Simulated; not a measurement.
Input, command and steps of a relaxation.

```yaml
crystal:
  lattice:
    - [5.9812109398, 0.0, 0.0]
    - [0.0, 2.7422296866, 2.7012029045]
    - [0.0, -2.7422296866, 2.7012029045]
  atoms:
    - { symbol: Li, position: [0.5, 0.5022684857, 0.5022684857] }
    - { symbol: Li, position: [0.0, 0.5022684857, 0.5022684857] }
    - { symbol: H, position: [0.25, 0.1266444892, 0.9908154335] }
    - { symbol: H, position: [0.75, 0.9908154335, 0.1266444892] }
    - { symbol: S, position: [0.75, 0.9999325006, 0.4720706052] }
    - { symbol: S, position: [0.25, 0.4720706052, 0.9999325006] }
basis:
  ecutwfc: 500
kpoints:
  mp_grid: { grid: [4, 6, 6] }
hamiltonian:
  xc: r2scan
scf:
  occupations: { method: gaussian, width: 0.02 }
output:
  forces: true
  stress: true
  eigenvalues: true
relax:
  adjacent_minimum: "off"
  f_tol: 0.01
  max_steps: 30
  cell: { stress_tol: 0.1, fix: [volume] }
```

```bash
dft run input.yaml --threads 1 --pin off --max-ram 2560MiB --backend cpu --events-out ev --progress --plain --runs-dir out
```

These are results of DFT r2SCAN, scalar-relativistic, plane waves, PAW, not measurements.

The volume is held at 0.94 times that of the relaxed cell.

Of 4 frames 3 are shown, positions in Å and forces in eV/Å; the SCF threshold varies from step to step. Steps run on the plane waves of an earlier cell, with a Pulay correction in the pressure. The basis is chosen afresh for the last frame, the zero of the energies, and at times for earlier ones too; energy and pressure step there, also at an unchanged geometry.

```xyz
6
Lattice="5.9812 0.0000 0.0000 0.0000 2.7422 2.7012 0.0000 -2.7422 2.7012" Properties=species:S:1:pos:R:3:forces:R:3 pbc="T T T" step=1 free_energy_over_end_meV_per_atom=0.85 pressure_GPa=2.22
Li    2.9906    0.0000    2.7135    0.0000    0.0000    0.0072
Li    0.0000    0.0000    2.7135    0.0000    0.0000    0.0072
H     1.4953   -2.3698    3.0185    0.0000   -0.2542   -0.2653
H     4.4859    2.3698    3.0185    0.0000    0.2542   -0.2653
S     4.4859    1.4475    3.9762    0.0000   -0.2412    0.2580
S     1.4953   -1.4475    3.9762    0.0000    0.2412    0.2580
6
Lattice="5.9793 0.0000 0.0000 0.0000 2.7426 2.7017 0.0000 -2.7426 2.7017" Properties=species:S:1:pos:R:3:forces:R:3 pbc="T T T" step=2 free_energy_over_end_meV_per_atom=0.14 pressure_GPa=1.86
Li    2.9896    0.0000    2.7209    0.0000    0.0000    0.0000
Li    0.0000    0.0000    2.7209    0.0000    0.0000    0.0000
H     1.4948   -2.3804    3.0118    0.0000   -0.1014   -0.1058
H     4.4845    2.3804    3.0118    0.0000    0.1014   -0.1058
S     4.4845    1.4547    3.9774    0.0000   -0.1052    0.1057
S     1.4948   -1.4547    3.9774    0.0000    0.1052    0.1057
6
Lattice="5.9786 0.0000 0.0000 0.0000 2.7435 2.7011 0.0000 -2.7435 2.7011" Properties=species:S:1:pos:R:3:forces:R:3 pbc="T T T" step=4 free_energy_over_end_meV_per_atom=0.00 pressure_GPa=1.64
Li    2.9893    0.0000    2.7209    0.0000    0.0000   -0.0012
Li    0.0000    0.0000    2.7209    0.0000    0.0000   -0.0012
H     1.4946   -2.3817    3.0083    0.0000   -0.0046   -0.0049
H     4.4839    2.3817    3.0083    0.0000    0.0046   -0.0049
S     4.4839    1.4529    3.9786    0.0000   -0.0043    0.0061
S     1.4946   -1.4529    3.9786    0.0000    0.0043    0.0061
```

The run took 60 s on 1 thread of Arm Neoverse V1, on a shared host, peak memory 0.5 GiB.